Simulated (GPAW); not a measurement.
Here is a GPAW 26.7.0 calculation.

The input run.py:

```python
import numpy as np
from ase.dft.bandgap import bandgap
from ase.io import write
from ase.spacegroup import crystal
from gpaw import GPAW, PW
from gpaw.response.df import DielectricFunction

# Ru 1a
# Si 1b
atoms = crystal(['Ru', 'Si'],
                basis=[[0.0, 0.0, 0.0],
                       [0.5, 0.5, 0.5]],
                spacegroup=221, setting=1,  # Pm-3m
                cellpar=[2.91612407, 2.91612407, 2.91612407, 90.0, 90.0, 90.0],
                primitive_cell=True)

calc = GPAW(mode=PW(450),
            xc='LDA',
            kpts={'size': (7, 7, 7), 'gamma': True},
            occupations={'name': 'fermi-dirac', 'width': 0.05},
            setups={'Ru': ':d,5.0'},
            nbands=20,
            convergence={'density': 1e-06},
            maxiter=150,
            txt='gpaw.txt')
atoms.calc = calc
energy = atoms.get_potential_energy()
calc.write('gs.gpw')
write('result.traj', atoms)
print(f'Energy: {energy:.6f} eV')
print('Fermi level:', round(calc.get_fermi_level(), 4), 'eV')
print(f'Gap: {bandgap(calc)[0]:.4f} eV, direct: {bandgap(calc, direct=True)[0]:.4f} eV')

dense = calc.fixed_density(kpts={'size': (14, 14, 14), 'gamma': True},
                           nbands=36, convergence={'bands': 30, 'eigenstates': 1e-7},
                           update_fermi_level=True, txt='dense.txt')
dense.write('dense.gpw', mode='all')

df = DielectricFunction('dense.gpw', frequencies=np.array([0.0]), hilbert=False, eta=0.001,
                        ecut=50, nbands=30, txt='df.txt')
for q_c in [[0.0714285714, 0.0714285714, 0.0714285714], [0.1428571429, 0.1428571429, 0.1428571429], [0.2142857143, 0.2142857143, 0.2142857143], [0.2857142857, 0.2857142857, 0.2857142857], [0.5, 0.5, 0.5], [0.7142857143, 0.7142857143, 0.7142857143], [0.9285714286, 0.9285714286, 0.9285714286], [0.0714285714, 0.0714285714, 0.0], [0.1428571429, 0.1428571429, 0.0], [0.2142857143, 0.2142857143, 0.0], [0.2857142857, 0.2857142857, 0.0], [0.5, 0.5, 0.0], [0.7142857143, 0.7142857143, 0.0], [0.9285714286, 0.9285714286, 0.0]]:
    e0, e = df.get_dielectric_function(xc='ALDA', q_c=q_c, filename=None)
    q = np.linalg.norm(2 * np.pi * np.array(q_c) @ atoms.cell.reciprocal())
    print(q_c, f'|q| = {q:.4f} 1/A: eps {e0[0].real:.4f} without, {e[0].real:.4f} with local fields')
```

Potentials or basis: the program's PAW data sets (release 1.2.1) made for this functional, pw.

The run is started by

```sh
$ OMP_NUM_THREADS=1 python run.py
```

Problem. Predict the band gap on the k mesh.

Solution. None (metal or under the smearing width).

Caveat: response on these states lacks terms of the Hamiltonian; U without spin polarisation on a metal has little footing; the U is typed as a test and isn't derived for this compound.

Timing: the GPAW run behind this (2 atoms in its input) took 3.1 min of wall time on one thread of Arm Neoverse V1. The host was shared, so the time is rough.
